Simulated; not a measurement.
A plane-wave DFT run (scalar-relativistic PAW potentials unless the input names others): input and command.

```yaml
crystal:
  lattice:
    - [3.6802650036, 0.0, 0.0]
    - [0.0, 3.6802650036, 0.0]
    - [0.0, 0.0, 10.7503394937]
  atoms:
    - { symbol: Zn, position: [-0.0504284701, 0.0457923819, 0.0133174472] }
    - { symbol: Zn, position: [0.4550339651, 0.4897809501, 0.5129008848] }
    - { symbol: Cl, position: [0.0452297948, 0.5690913888, 0.0894958865] }
    - { symbol: Cl, position: [0.0457823468, 0.3621874278, 0.6547567709] }
    - { symbol: Cl, position: [0.5084892384, -0.0363228942, 0.3891674774] }
    - { symbol: Cl, position: [0.4958931249, 0.0694707456, 0.8403615332] }
basis:
  ecutwfc: "58.8 Ry"
kpoints:
  mp_grid: { grid: [4, 4, 1] }
hamiltonian:
  xc: pbe
  dispersion: d3bj
scf:
  occupations: { method: methfessel_paxton, width: 0.005 }
output:
  forces: true
  eigenvalues: true
  stress: true
```

```bash
dft run input.yaml --threads 1 --pin off --max-ram 2560MiB --backend cpu --events-out ev --progress --plain --runs-dir out
```

Abridged log:
```
Pseudopotentials: kind: paw
Pseudopotential: Zn, paw, valence charge 12, recommended cutoff 420 eV (normal)
Pseudopotential: Cl, paw, valence charge 7, recommended cutoff 420 eV (normal)
Functional definition: PBE
Crystal: 6 atoms, lattice volume = 145.606 Å³
Basis set: ecut = 800.01475563 eV, 7489 PW (Γ), exchange–correlation on 72×72×200 points (8 copies of the dense FFT grid, shifted against one another)
Bands: 32, of which v1, the nominal top of the filled ones, is band 26 counted from 1 (25 counted from 0)
Symmetry: 1 space group operations
Space group: P1 (ITA 1), of the structure as read, at distance tolerance 5.3e-5 Å
k-points: 10 of 16 (time reversal used)
Initial density: superposition of atomic densities (neutral atoms: chi_scale 0, normalization atom), corrected by the library's trained network
Initial wavefunctions: pseudopotential atomic-orbital guess
Functional: x = pbe(κ = 0.804, μ = 0.21951497), c = pbe(β = 0.06672455)
SCF iter   1: F=—  HF=-10962.158264 eV  |F-HF|=—  |Δ(HF+E_count)|=         —  Δρ=1.27e-3  dr2=3.96e-3  ethr=1.77e-3  ⟨swp⟩=7.4  Hψ=1729  notcnv=0
SCF iter   2: F=—  HF=-10962.157475 eV  |F-HF|=—  |Δ(HF+E_count)|=   7.88e-4  S|Δr|=    0.00e0  Δρ=7.66e-4  dr2=1.14e-3  ethr=7.62e-6  ⟨swp⟩=3.0  Hψ=678  notcnv=0  defer=16
SCF iter   3: F=—  HF=-10962.157436 eV  |F-HF|=—  |Δ(HF+E_count)|=   3.99e-5  S|Δr|=    0.00e0  Δρ=3.49e-4  dr2=1.93e-4  ethr=2.19e-6  ⟨swp⟩=3.0  Hψ=608  notcnv=0  defer=6
automatic band count: iteration 3 solves 31 bands in place of 32: the levels show a gap, and the empty bands left out lie too high to hold charge; the band table lists the bands solved (type scf.n_extra_bands for more)
SCF iter   4: F=—  HF=-10962.157393 eV  |F-HF|=—  |Δ(HF+E_count)|=   4.27e-5  S|Δr|=    0.00e0  Δρ=1.26e-4  dr2=3.58e-5  ethr=3.71e-7  ⟨swp⟩=2.2  Hψ=571  notcnv=0  defer=6
SCF iter   5: F=—  HF=-10962.157349 eV  |F-HF|=—  |Δ(HF+E_count)|=   4.39e-5  S|Δr|=    0.00e0  Δρ=7.23e-5  dr2=1.03e-5  ethr=6.89e-8  ⟨swp⟩=2.0  Hψ=554  notcnv=0  defer=6
SCF iter   6: F=—  HF=-10962.157354 eV  |F-HF|=—  |Δ(HF+E_count)|=   4.98e-6  S|Δr|=    0.00e0  Δρ=2.01e-5  dr2=1.07e-6  ethr=1.97e-8  ⟨swp⟩=2.0  Hψ=514  notcnv=0  defer=6
SCF iter   7: F=—  HF=-10962.157355 eV  |F-HF|=—  |Δ(HF+E_count)|=   8.87e-7  S|Δr|=    0.00e0  Δρ=1.51e-5  dr2=2.19e-7  ethr=2.06e-9  ⟨swp⟩=2.0  Hψ=527  notcnv=0  defer=6
SCF iter   8: F=-10962.157355 eV  HF=-10962.157355 eV  |F-HF|=3.58e-8  |Δ(HF+E_count)|=   4.98e-8  S|Δr|=    0.00e0  Δρ=4.58e-6  dr2=3.07e-8  ethr=1.92e-10  ⟨swp⟩=8.3  Hψ=1590  notcnv=0
SCF 1 converged in 8 iterations: F = -10962.157355 eV  dr2 = 3.07e-8
SCF converged after 8 iterations
Stability not checked: this state was not tested for a lower state beside it, because cold or Methfessel-Paxton smearing, or corrected tetrahedra, fill the levels in a way that the test cannot read (fill_not_monotonic; see scf.lower_state_search)
Free energy (F): -10962.157355 eV
Harris-Foulkes:  -10962.157355 eV  (|F-HF|=3.58e-8)
Internal energy: -10962.157355 eV  (E = F + TS)
E sigma→0 (E₀):  -10962.157355 eV
Fermi energy:    4.097776 eV
Step filling:    the computed levels leave a gap of 2.0755 eV = 415.1 smearing widths at the electron count; against every level under it full and every level over it empty, smearing changes F+E_penalty+E_count by +0.00e0 meV and its σ→0 estimate by +0.00e0 meV
  E_disp       = -1.223490  (pairwise vdW)
--- Forces (eV/Å), atoms counted from 1 ---
  atom   1  Zn    -1.22442467     2.19431557    -4.66911143
  atom   2  Zn     0.46989075    -0.44999880     0.94134247
  atom   3  Cl     0.95043671    -2.22852423     2.97602361
  atom   4  Cl    -0.91029447     0.68932437    -1.46036432
  atom   5  Cl     0.15643715     0.21626372    -0.45627706
  atom   6  Cl     0.55795720    -0.42139456     2.66834070
--- Stress (GPa, compression-positive) ---
       -0.890342      -0.761465      -0.338006
       -0.761465      10.579211      -2.706052
       -0.338006      -2.706052       0.059187
  P = ⅓ Tr σ = 3.2494 GPa (32.494 kbar)
```

Apart from outputs and empty bands, the input differs from a reference run on usual settings in kpoints.mp_grid.grid: [6, 6, 2] → [4, 4, 1]; scf.occupations.method: "gaussian" → "methfessel_paxton"; scf.occupations.width: 0.05 → 0.005; basis.ecutwfc: 420 → "58.8 Ry". The reference, at the same geometry (not necessarily relaxed), gave pressure 3.22 GPa, largest force 5.304 eV/Å, gap on the mesh 2.09 eV. This run converged in 8 SCF iterations (reference: 7) with an energy at zero smearing 1.49 meV/atom above the reference's, pressure 3.25 GPa, largest force 5.302 eV/Å, gap on the mesh 2.08 eV. Its k mesh is looser than usual, and the result moved.

Time: 5.4 s on 1 thread of INTEL(R) XEON(R) PLATINUM 8581C CPU @ 2.30GHz (Emerald Rapids), with other jobs on the host, peak memory 0.52 GiB.